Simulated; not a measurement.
**NbB2 under changes of volume**

One of the cells (9.089 Å³/atom); the others are scaled copies at fixed shape and fractional positions:

```
Nb B
1.0
     3.08600    0.00000    0.00000
    -1.54300    2.67255    0.00000
     0.00000    0.00000    3.30600
Nb B
1 2
Direct
  0.00000 0.00000 0.00000
  0.66667 0.33333 0.50000
  0.33333 0.66667 0.50000
```

| Property | Result |
| --- | --- |
| Program | unnamed code |
| Functional | LDA |
| Potentials or basis | all-electron LAPW, scalar-relativistic |
| Cutoff | 274 eV (chosen from the basis error) |
| Basis error allowed | 0.002 eV/atom |
| k mesh | 10 × 10 × 8 |
| Occupations | fermi-dirac, width 0.05 eV |
| Spin | no spin polarisation |

```csv
volume (Å³/atom),energy over the lowest point (meV/atom),pressure (GPa)
8.543,18.29,15.5
8.725,5.05,8.0
8.907,0.00,1.1
9.089,2.35,-5.1
9.271,11.38,-10.7
9.452,26.45,-15.7
9.634,?,?
```

Problem. What does the run at 9.634 Å³/atom give?

Solution. Energy over the lowest point 46.98 meV/atom; pressure -20.3 GPa.

Worked out: A Birch-Murnaghan fit of order 3 (a polynomial in V^(-2/3)) to the other rows has its minimum at 8.94 Å³/atom with B0 = V·E''(V) = 315 GPa and B' = 3.8 at fixed shape and positions, which overstates the stiffness. It gives 47.10 meV/atom at 9.634 Å³/atom, against the run's 46.98, and -dE/dV = -20.5 GPa, against -20.3.

Energies are extrapolated to zero smearing.

Time and hardware: 7 timed runs behind this (LDA single point; inputs of 3 atoms) took 5 to 6 s of wall time each (median 5.5 s), on 2 threads of Arm Neoverse V2. Launch command: `dft run input.yaml --threads 2 --pin off --max-ram 8192MiB --backend cpu --events-out ev --progress --plain --runs-dir out`. The hosts were shared, and the program was a development build.
